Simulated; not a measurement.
# LiCrO2 at several levels of theory

One geometry, relaxed with PBE, and single points on it; plane waves with PAW potentials, scalar-relativistic unless the row names spin-orbit coupling. Collinear spin, ending at 3.0 μB a primitive cell. +U rows take U_eff Cr 3.70 eV on the d shells. Meshes are on the primitive cell of 4 atoms. Gaps are the least over mesh and band path; pressure is positive in compression. Smearing is Gaussian, 0.02 eV.

```
Li Cr O
1.0
     1.47228    0.85002    4.79719
    -1.47228    0.85002    4.79719
     0.00000   -1.70004    4.79719
Li Cr O
1 1 2
Cartesian
  0.0000 0.0000 0.0000
  0.0000 0.0000 7.1958
  0.0000 0.0000 3.4708
  0.0000 0.0000 10.9208
```

```json
{"level": "PBE", "cutoff (eV)": "420", "k mesh": "12×12×12", "gap (eV)": "1.15", "pressure (GPa)": "0.0", "largest moment (μB)": "2.42", "rough cost with bands (core-min)": "0.9"}
```

Problem. What do r2SCAN, PBE+U, LDA give on the same cell?

Solution.
```tsv
level	cutoff (eV)	k mesh	gap (eV)	pressure (GPa)	largest moment (μB)	rough cost with bands (core-min)
r2SCAN	500	12×12×12	2.31	-4.3	2.46	1.7
PBE+U	420	12×12×12	3.04	3.1	2.50	1.3
LDA	420	12×12×12	0.67	-13.0	2.41	1
```

The state reached may not be the lowest one. The cell holds one magnetic atom, so it can only be ferromagnetic; an antiferromagnetic order may lie lower.

Hardware used for the timed runs behind this: one thread of Intel Xeon Platinum 8375C (Ice Lake). The hosts were shared with other jobs. The program was a development build.
